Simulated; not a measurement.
A trial structure of SnGeN2 was built thus: random cell by space group and Wyckoff sites (Cmmm, No. 65). The dimensions are guesses.

Space group Cmmm (No. 65). a = 4.519 Å, b = 7.588 Å, c = 4.360 Å, α = 90.00°, β = 90.00°, γ = 90.00°
| atom | site | symmetry | x | y | z |
| --- | --- | --- | --- | --- | --- |
| Sn | 2b | mmm | 0.5000 | 0.0000 | 0.0000 |
| Ge | 2d | mmm | 0.0000 | 0.0000 | 0.5000 |
| N | 4h | 2mm | 0.6918 | 0.0000 | 0.5000 |

Computed with DFT PBE, scalar-relativistic, plane waves, PAW. Cutoff 420 eV, Gaussian smearing, Γ-centred meshes. Cell and atoms relax first on a coarse mesh and then on a finer one. In between, the cell is made exact in the group found at 0.06 Å. In metals the finer mesh still leaves noise of several meV/atom or more. The steps can't lower the symmetry of their start. No spin polarisation.

A guess keeps its type if space group and coordination stay and the shape of the cell changes little (axis ratios within about 15 %, angles within 6°); the volume may change.

Question: Does it keep its structure type, or change into something else?

Answer: It doesn't keep its type. The symmetry stays Cmmm (No. 65). The volume per atom grows by 20.8 %, from 18.7 to 22.6 Å³. The shortest distance goes from 1.39 Å (Ge–N) to 1.21 Å (N–N). Counting neighbours within 15 % of an atom's shortest distance, the start has Ge 2, N 1, Sn 4 and the end Ge 2, N 1, Sn 4. In detail, at the end around Sn lie 4 N at 2.64 Å; around Ge lie 2 N at 2.14 Å; N has 1 N at 1.21 Å, 1 Ge at 2.14 Å and 2 Sn at 2.64 Å.

```
Sn Ge N
1.0
     2.74455   -3.20104    0.00000
     2.74455    3.20104    0.00000
     0.00000    0.00000    5.14114
Sn Ge N
1 1 2
Direct
  0.50000 0.50000 0.00000
  0.00000 0.00000 0.50000
  0.60992 0.60992 0.50000
  0.39008 0.39008 0.50000
```

The last run used a 12×12×10 mesh (in the run's order of axes) for its 4-atom cell and Gaussian smearing of 0.10 eV. Weakly bound directions are ill-defined at this level, which has no dispersion term. Symmetry constrained the relaxation, so the result can be a saddle point. Another cell of SnGeN2 relaxed alike, in Ima2 (a Materials Project cell), lies 0.88 eV/atom lower, so this cell isn't the stable form at this level.

Wall time of the runs, where recorded: PBE single point (4 atoms), 2.8 s; PBE cell relaxation (3 runs, 4 to 8 atoms), 47 s to 4.2 min each. They ran on one thread of Intel Xeon at 2.7 GHz. Launch command: `dft run input.yaml --threads 1 --pin off --max-ram 2560MiB --backend cpu --events-out ev --progress --plain --runs-dir out`. The times give a sense of scale, and aren't a controlled comparison. The hosts were shared with other jobs. The program was a development build.
